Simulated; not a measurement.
# Notes on ScAs

```
CELL_PARAMETERS angstrom
0.00000 2.76591 2.76591
2.76591 0.00000 2.76591
2.76591 2.76591 0.00000
ATOMIC_POSITIONS crystal
Sc 0.00000 0.00000 0.00000
As 0.50000 0.50000 0.50000
```

The numbers come from plane-wave PAW DFT: PBEsol, spin-orbit coupling, 420 eV, 11×11×11 Γ-centred k points, fermi-dirac occupations (width 0.1 eV). Nothing was relaxed.

The state carries no moments; the state need not be the lowest.

Task: Is it stable against the elements?

Result: -1.40 eV an atom against the elements' usual phases (free molecules for gases, crystals otherwise, with no correction for O₂ or N₂), so it is bound against them; other compounds may still compete. Relaxing would lower it.

Task: How is the charge shared?

Result: Bader charges in e: Sc +1.57, As -1.57. In the mean Sc gives up most and As takes most.

Task: What does the stress say?

Result: The pressure is -5.4 GPa (compression positive), so with the atoms held at these fractions the cell would first shrink.

Task: Is there a gap?

Result: It is a metal, with about 0.26 states/eV a cell as the mean within 0.25 eV of the Fermi level, mostly Sc d (60 %) and As p (36 %).

Origin: a database entry at a rescaled volume.

Time and hardware: the run behind this (2 atoms in its input) took 17 s (wall time) on 2 threads (processor not recorded). The program was a development build.
